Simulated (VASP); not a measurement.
# Sb2Ru (Pnnm) in VASP: further runs, part 2 of 2

VASP 6.6.1. Earlier steps stand in the parts before.

## 5. Band structure, LDA

INCAR

```
SYSTEM = Sb2Ru
PREC = Accurate ; ENCUT = 520
EDIFF = 1E-7 ; ISMEAR = 1
SIGMA = 0.1 ; LREAL = .False.
LASPH = .True. ; NELM = 80
ALGO = Normal ; ISIF = 2
LWAVE = .False. ; LCHARG = .False.
LMAXMIX = 4 ; GGA = CA
NBANDS = 33 ; KPAR = 4
```

KPOINTS

```
Automatic mesh
0
Gamma
  6 6 12
  0 0 0
```

POSCAR

```
Sb2Ru                                   
1.0
    5.9564499266      0.0000000000      0.0000000000
    0.0000000000      6.6605932872      0.0000000000
    0.0000000000      0.0000000000      3.1760563629
  Sb              Ru            
     4     2
Direct
     0.1824367167517425    0.3570493799637419    0.0000000000000000
     0.8175632832482576    0.6429506200362580    1.0000000000000000
     0.6824367167517424    0.1429506200362581    0.5000000000000000
     0.3175632832482575    0.8570493799637420    0.5000000000000000
     0.0000000000000000    0.0000000000000000    0.0000000000000000
     0.5000000000000000    0.5000000000000000    0.5000000000000000
```

KPOINTS_OPT is that of step 3.

Potentials or basis: VASP PAW LDA potentials, release 64 (Sb, Ru_pv).

The run is started by

```bash
cat potpaw_LDA.64/Sb/POTCAR potpaw_LDA.64/Ru_pv/POTCAR > POTCAR
mpirun -np 4 vasp_std > vasp.out
```

OUTCAR:

```text
SYSTEM = Sb2Ru
   PREC = Accurate
   ENCUT = 520
   EDIFF = 1E-7
   ISMEAR = 1
   LREAL = .False.
   LASPH = .True.
   NELM = 80
   ISIF = 2
   GGA = CA

 ion  position               nearest neighbor table
   1  0.182  0.357  0.000-   5 2.61   6 2.65   6 2.65   2 2.89   3 3.66   3 3.66   3 3.66   3 3.66
                             4 3.78   4 3.78   4 3.78   4 3.78
   2  0.818  0.643  0.000-   5 2.61   6 2.65   6 2.65   1 2.89   4 3.66   4 3.66   4 3.66   4 3.66
                             3 3.78   3 3.78   3 3.78   3 3.78
   3  0.682  0.143  0.500-   6 2.61   5 2.65   5 2.65   4 2.89   1 3.66   1 3.66   1 3.66   1 3.66
                             2 3.78   2 3.78   2 3.78   2 3.78
   4  0.318  0.857  0.500-   6 2.61   5 2.65   5 2.65   3 2.89   2 3.66   2 3.66   2 3.66   2 3.66
                             1 3.78   1 3.78   1 3.78   1 3.78
   5  0.000  0.000  0.000-   1 2.61   2 2.61   3 2.65   4 2.65   3 2.65   4 2.65
   6  0.500  0.500  0.500-   3 2.61   4 2.61   1 2.65   2 2.65   1 2.65   2 2.65

  LATTYP: Found a simple orthorhombic cell.
 ALAT       =     3.1760563629
 B/A-ratio  =     1.8754232438
 C/A-ratio  =     2.0971269166

  Lattice vectors:

 A1 = (   0.0000000000,   0.0000000000,   3.1760563629)
[... 194 lines left out ...]
 Fermi energy:         9.5932339825

 k-point     1 :       0.0000    0.0000    0.0000
  band No.  band energies     occupation
      1     -32.5470      2.00000
      2     -32.5450      2.00000
      3     -32.4965      2.00000
      4     -32.4951      2.00000
      5     -32.2806      2.00000
      6     -32.2770      2.00000
[... 853 lines left out ...]
     32      14.3688      0.00000
     33      15.5216      0.00000

 [... further k-points ...]

------------------------ aborting loop because EDIFF is reached ----------------------------------------

  FORCE on cell =-STRESS in cart. coord.  units (eV):
  Direction    XX          YY          ZZ          XY          YZ          ZX
  --------------------------------------------------------------------------------------
  -------------------------------------------------------------------------------------
  Total       -2.0438310     -1.8714023     -1.5220381     -0.0000000      0.0000000      0.0000000
  in kB      -25.9876472    -23.7951879    -19.3529640     -0.0000000      0.0000000      0.0000000
  external PRESSURE =     -23.0452664 kB  Pullay stress =       0.0000000 kB

 VOLUME and BASIS-vectors are now :
 -----------------------------------------------------------------------------
  energy-cutoff  :      520.00
  volume of cell :      126.01
      direct lattice vectors                 reciprocal lattice vectors
     5.956449927  0.000000000  0.000000000     0.167885236  0.000000000  0.000000000
     0.000000000  6.660593287  0.000000000     0.000000000  0.150136776  0.000000000
     0.000000000  0.000000000  3.176056363     0.000000000  0.000000000  0.314855873

 POSITION                                       TOTAL-FORCE (eV/Angst)
 -----------------------------------------------------------------------------------
      1.08668      2.37816      0.00000         0.057249      0.015872      0.000000
      4.86977      4.28243      0.00000        -0.057249     -0.015872     -0.000000
      4.06490      0.95214      1.58803         0.057249     -0.015872      0.000000
      1.89155      5.70846      1.58803        -0.057249      0.015872     -0.000000
      0.00000      0.00000      0.00000         0.000000      0.000000      0.000000
      2.97822      3.33030      1.58803         0.000000      0.000000      0.000000
 -----------------------------------------------------------------------------------
    total drift:                                0.000000     -0.000000     -0.000000

  FREE ENERGIE OF THE ION-ELECTRON SYSTEM (eV)
  ---------------------------------------------------
  free  energy   TOTEN  =       -42.2493675697 eV

  energy  without entropy=      -42.2497992786  energy(sigma->0) =      -42.24951147
```

OSZICAR:

```text
N       E                     dE             d eps       ncg     rms          rms(c)
DAV:   1     0.380125187186E+03    0.38013E+03   -0.22820E+04  8688   0.130E+03
DAV:   2    -0.238489840678E+02   -0.40397E+03   -0.38542E+03  8675   0.321E+02
DAV:   3    -0.428463657780E+02   -0.18997E+02   -0.18306E+02  9087   0.699E+01
[... 33 lines left out ...]
DAV:   1     0.525979656972E+05   -0.11238E+06     7372
DAV:   2     0.155592901973E+05   -0.37039E+05     7299
DAV:   3     0.137952780288E+05   -0.17640E+04     7606
DAV:   4     0.137619873741E+05   -0.33291E+02     7308
DAV:   5     0.137609210426E+05   -0.10663E+01     9196
DAV:   6     0.137608965703E+05   -0.24472E-01     7801
DAV:   7     0.137608960885E+05   -0.48174E-03     9196
DAV:   8     0.137608960806E+05   -0.79202E-05     6595
DAV:   9     0.137608960804E+05   -0.16252E-06     5099
DAV:  10     0.137608960804E+05   -0.20986E-07     4739
```

Run time: 1.9 min. Hardware: 4 MPI ranks of Intel Xeon 6975P-C (Granite Rapids), shared host; peak memory 0.67 GiB.

What came out:

```yaml
Free_energy: -42.2494 eV
Pressure: -2.3 GPa
Largest_force: 0.059 eV/Å
Band_gap_along_the_path: none (metal or under the smearing width)
```

Forces on the atoms (eV/Å):
```
Sb   0.057  0.016  0.000
Sb  -0.057 -0.016  0.000
Sb   0.057 -0.016  0.000
Sb  -0.057  0.016  0.000
Ru   0.000  0.000  0.000
Ru   0.000  0.000  0.000
```

Levels at the corners of the path, in eV from the Fermi level:
| point | band 21 | band 22 | band 23 | band 24 | band 25 | band 26 | band 27 | band 28 |
| --- | --- | --- | --- | --- | --- | --- | --- | --- |
| Γ | -1.19 | -0.70 | -0.70 | -0.67 | 1.71 | 2.39 | 3.42 | 3.88 |
| X | -1.41 | -1.41 | -0.70 | -0.70 | 0.57 | 0.57 | 1.92 | 1.92 |
| X | -1.41 | -1.41 | -0.70 | -0.70 | 0.57 | 0.57 | 1.92 | 1.92 |
| S | -1.57 | -1.57 | -0.96 | -0.96 | 0.95 | 0.95 | 1.89 | 1.89 |
| S | -1.57 | -1.57 | -0.96 | -0.96 | 0.95 | 0.95 | 1.89 | 1.89 |
| Y | -0.80 | -0.80 | -0.76 | -0.76 | 2.76 | 2.76 | 3.92 | 3.92 |
| Y | -0.80 | -0.80 | -0.76 | -0.76 | 2.76 | 2.76 | 3.92 | 3.92 |
| Γ | -1.19 | -0.70 | -0.70 | -0.67 | 1.71 | 2.39 | 3.42 | 3.88 |
| Γ | -1.19 | -0.70 | -0.70 | -0.67 | 1.71 | 2.39 | 3.42 | 3.88 |
| Z | -0.79 | -0.79 | -0.56 | -0.56 | 2.31 | 2.31 | 2.85 | 2.85 |
| Z | -0.79 | -0.79 | -0.56 | -0.56 | 2.31 | 2.31 | 2.85 | 2.85 |
| U | -1.76 | -1.76 | -0.21 | -0.21 | 0.50 | 0.50 | 0.91 | 0.91 |
| U | -1.76 | -1.76 | -0.21 | -0.21 | 0.50 | 0.50 | 0.91 | 0.91 |
| R | -1.63 | -1.63 | 0.03 | 0.03 | 0.58 | 0.58 | 2.34 | 2.34 |
| R | -1.63 | -1.63 | 0.03 | 0.03 | 0.58 | 0.58 | 2.34 | 2.34 |
| T | -0.89 | -0.89 | -0.68 | -0.68 | 1.35 | 1.35 | 4.17 | 4.17 |
| T | -0.89 | -0.89 | -0.68 | -0.68 | 1.35 | 1.35 | 4.17 | 4.17 |
| Z | -0.79 | -0.79 | -0.56 | -0.56 | 2.31 | 2.31 | 2.85 | 2.85 |
| Y | -0.80 | -0.80 | -0.76 | -0.76 | 2.76 | 2.76 | 3.92 | 3.92 |
| T | -0.89 | -0.89 | -0.68 | -0.68 | 1.35 | 1.35 | 4.17 | 4.17 |
| U | -1.76 | -1.76 | -0.21 | -0.21 | 0.50 | 0.50 | 0.91 | 0.91 |
| X | -1.41 | -1.41 | -0.70 | -0.70 | 0.57 | 0.57 | 1.92 | 1.92 |
| S | -1.57 | -1.57 | -0.96 | -0.96 | 0.95 | 0.95 | 1.89 | 1.89 |
| R | -1.63 | -1.63 | 0.03 | 0.03 | 0.58 | 0.58 | 2.34 | 2.34 |

Caveat: spin-orbit coupling is left out, which moves the levels of the heavy elements.

## 6. Band structure, r2SCAN

INCAR, as its differences from that of step 5:

```diff
@@ -7,3 +7,4 @@
 LWAVE = .False. ; LCHARG = .False.
-LMAXMIX = 4 ; GGA = CA
-NBANDS = 33 ; KPAR = 4
+LMAXMIX = 4 ; METAGGA = R2SCAN
+LMIXTAU = .True. ; NBANDS = 33
+KPAR = 4
```

KPOINTS is that of step 5.

POSCAR is that of step 5.

KPOINTS_OPT is that of step 5.

Potentials or basis: VASP PAW PBE potentials, release 64 (Sb, Ru_pv).

The run is started by

```bash
cat potpaw_PBE.64/Sb/POTCAR potpaw_PBE.64/Ru_pv/POTCAR > POTCAR
mpirun -np 4 vasp_std > vasp.out
```

Run time: 6.4 min. Hardware: 4 MPI ranks of Intel Xeon 6975P-C (Granite Rapids), shared host; peak memory 0.69 GiB.

The run converged. Its results:

```yaml
Free_energy: -155.3761 eV
Pressure: 3.1 GPa
Largest_force: 0.131 eV/Å
Band_gap_on_the_k_mesh: 0.16 eV, indirect (least direct gap 0.65 eV)
Band_gap_along_the_path: 0.14 eV, indirect (least direct gap 0.79 eV)
```

Forces in eV/Å, atoms in the order of the input:
```
Sb  -0.036  0.126  0.000
Sb   0.036 -0.126  0.000
Sb  -0.036 -0.126  0.000
Sb   0.036  0.126  0.000
Ru   0.000  0.000  0.000
Ru   0.000  0.000  0.000
```

Stress tensor (GPa, compression positive):
```
2.57 0.00 0.00
0.00 3.37 0.00
0.00 0.00 3.22
```

Levels at the corners of the path, in eV from the valence-band top:
```csv
point,band 20,band 21,band 22,band 23,band 24,band 25,band 26,band 27,band 28,band 29
Γ,-1.82,-1.28,-0.82,-0.78,-0.72,1.94,2.60,3.70,4.17,4.99
X,-2.62,-1.53,-1.53,-0.77,-0.77,0.74,0.74,2.19,2.19,3.03
X,-2.62,-1.53,-1.53,-0.77,-0.77,0.74,0.74,2.19,2.19,3.03
S,-1.83,-1.63,-1.63,-1.02,-1.02,1.15,1.15,2.10,2.10,3.64
S,-1.83,-1.63,-1.63,-1.02,-1.02,1.15,1.15,2.10,2.10,3.64
Y,-1.86,-0.88,-0.88,-0.86,-0.86,3.04,3.04,4.22,4.22,4.50
Y,-1.86,-0.88,-0.88,-0.86,-0.86,3.04,3.04,4.22,4.22,4.50
Γ,-1.82,-1.28,-0.82,-0.78,-0.72,1.94,2.60,3.70,4.17,4.99
Γ,-1.82,-1.28,-0.82,-0.78,-0.72,1.94,2.60,3.70,4.17,4.99
Z,-1.79,-0.92,-0.92,-0.62,-0.62,2.57,2.57,3.11,3.11,3.85
Z,-1.79,-0.92,-0.92,-0.62,-0.62,2.57,2.57,3.11,3.11,3.85
U,-2.14,-1.87,-1.87,-0.24,-0.24,0.69,0.69,1.13,1.13,3.16
U,-2.14,-1.87,-1.87,-0.24,-0.24,0.69,0.69,1.13,1.13,3.16
R,-1.83,-1.73,-1.73,0.00,0.00,0.79,0.79,2.61,2.61,3.60
R,-1.83,-1.73,-1.73,0.00,0.00,0.79,0.79,2.61,2.61,3.60
T,-1.92,-0.94,-0.94,-0.80,-0.80,1.58,1.58,4.50,4.50,4.84
T,-1.92,-0.94,-0.94,-0.80,-0.80,1.58,1.58,4.50,4.50,4.84
Z,-1.79,-0.92,-0.92,-0.62,-0.62,2.57,2.57,3.11,3.11,3.85
Y,-1.86,-0.88,-0.88,-0.86,-0.86,3.04,3.04,4.22,4.22,4.50
T,-1.92,-0.94,-0.94,-0.80,-0.80,1.58,1.58,4.50,4.50,4.84
U,-2.14,-1.87,-1.87,-0.24,-0.24,0.69,0.69,1.13,1.13,3.16
X,-2.62,-1.53,-1.53,-0.77,-0.77,0.74,0.74,2.19,2.19,3.03
S,-1.83,-1.63,-1.63,-1.02,-1.02,1.15,1.15,2.10,2.10,3.64
R,-1.83,-1.73,-1.73,0.00,0.00,0.79,0.79,2.61,2.61,3.60
```

Caveat: the PAW data sets were made with another functional, which shifts forces and pressure a little; spin-orbit coupling is left out, which moves the levels of the heavy elements.

## 7. Summary

| task | level | potentials or basis | spin | k mesh for the DOS | occupations for the DOS | pressure (GPa) | largest force (eV/Å) |
| --- | --- | --- | --- | --- | --- | --- | --- |
| band structure | PBEsol | VASP PAW PBE potentials, release 64 (Sb, Ru_pv) | off | - | - | 0.0 | - |
| band structure | PBEsol | VASP PAW PBE potentials, release 64 (Sb, Ru_pv) | SOC, no magnetisation | - | - | 0.1 | 0.01 |
| density of states | PBEsol | VASP PAW PBE potentials, release 64 (Sb, Ru_pv) | off | 9 × 9 × 18 | tetrahedron | - | - |
| band structure | LDA | VASP PAW LDA potentials, release 64 (Sb, Ru_pv) | off | - | - | -2.3 | 0.06 |
| band structure | r2SCAN | VASP PAW PBE potentials, release 64 (Sb, Ru_pv) | off | - | - | 3.1 | 0.13 |

Alike in all rows: cell as given; k mesh 6 × 6 × 12; cutoff (eV) 520; smearing methfessel-paxton 0.1 eV.

Caveats: the PAW data sets were made with another functional, which shifts forces and pressure a little (some runs); spin-orbit coupling is left out, which moves the levels of the heavy elements (some runs).

Absolute energies hang on the potentials; compare differences alone.

## 8. Against experiment

Step 2. A measured gap of Sb2Ru is 0.29 eV (from transport; “Huge Thermoelectric Power Factor: FeSb2 versus FeAs2 and RuSb2”, 2009, arxiv:0910.0784); the calculated 0.00 eV misses it by -0.29 eV. Spin-orbit coupling on Ru, Sb is left out. The value is that of PBEsol, without temperature or zero-point motion. Semilocal functionals fall short of measured gaps as a rule.

Step 5. Against the measured gap of Sb2Ru, 0.29 eV (from transport; “Huge Thermoelectric Power Factor: FeSb2 versus FeAs2 and RuSb2”, 2009, arxiv:0910.0784), the calculated 0.00 eV is off by -0.29 eV. Spin-orbit coupling on Ru, Sb is left out. The value is that of LDA, without temperature or zero-point motion. Semilocal functionals fall short of measured gaps as a rule.

Step 6. A measured gap of Sb2Ru is 0.29 eV (from transport; “Huge Thermoelectric Power Factor: FeSb2 versus FeAs2 and RuSb2”, 2009, arxiv:0910.0784); the calculated 0.14 eV misses it by -0.15 eV. Spin-orbit coupling on Ru, Sb is left out. The value is that of r2SCAN, without temperature or zero-point motion.
